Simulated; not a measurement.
Starting structure, clean slab, lower half held (Al₂Cu, I4/mcm (No. 140), (1 1 0) face):

```
CELL_PARAMETERS angstrom
4.81038 0.00000 0.00000
-2.40519 4.21748 0.00000
0.00000 0.00000 22.76606
ATOMIC_POSITIONS crystal
Al 0.75000 0.50000 0.37336
Cu 0.75000 0.00000 0.40737
Cu 0.25000 0.00000 0.40737
Al 0.25000 0.50000 0.44138
Al 0.90820 0.81641 0.50000
Al 0.59180 0.18359 0.50000
Al 0.25000 0.50000 0.55862
Cu 0.25000 0.00000 0.59263
Cu 0.75000 0.00000 0.59263
Al 0.75000 0.50000 0.62664
```

Method: DFT PBE+D3(BJ), scalar-relativistic, plane waves, PAW. Plane waves to 420 eV, a k mesh through Γ of 7×7×1 on the computed 10-atom cell and Gaussian smearing (0.10 eV); no spin polarisation. A dipole correction removes the field between periodic images along c.

Atoms 1, 2, 3, 4 (counted from 1) are held. The cell is fixed. Force threshold 0.03 eV/Å.

```
step E − E_final (eV) largest force (eV/Å)
   1             0.070                 0.585
   2             0.011                 0.218
   3             0.000                 0.021
   4             0.000                 0.021
```

Task: What is the final structure?

Result:
```
CELL_PARAMETERS angstrom
4.81038 0.00000 0.00000
-2.40519 4.21748 0.00000
0.00000 0.00000 22.76606
ATOMIC_POSITIONS crystal
Al 0.75000 0.50000 0.37336
Cu 0.75000 0.00000 0.40737
Cu 0.25000 0.00000 0.40737
Al 0.25000 0.50000 0.44138
Al 0.90852 0.81703 0.49991
Al 0.59148 0.18297 0.49991
Al 0.25000 0.50000 0.56111
Cu 0.25000 0.00000 0.59354
Cu 0.75000 0.00000 0.59354
Al 0.75000 0.50000 0.61828
```

Wall-clock times: PBE+D3(BJ) cell relaxation (6 atoms), 3.4 min; PBE+D3(BJ) relaxation (10 atoms), 5.6 min. They ran on one thread of Intel Xeon at 2.5 GHz (Skylake/Cascade Lake). Launch command: `dft run input.yaml --threads 1 --pin off --max-ram 2560MiB --backend cpu --events-out ev --progress --plain --runs-dir out`. This isn't a like-for-like benchmark. The hosts were shared, so the times are rough. The program was a development build.
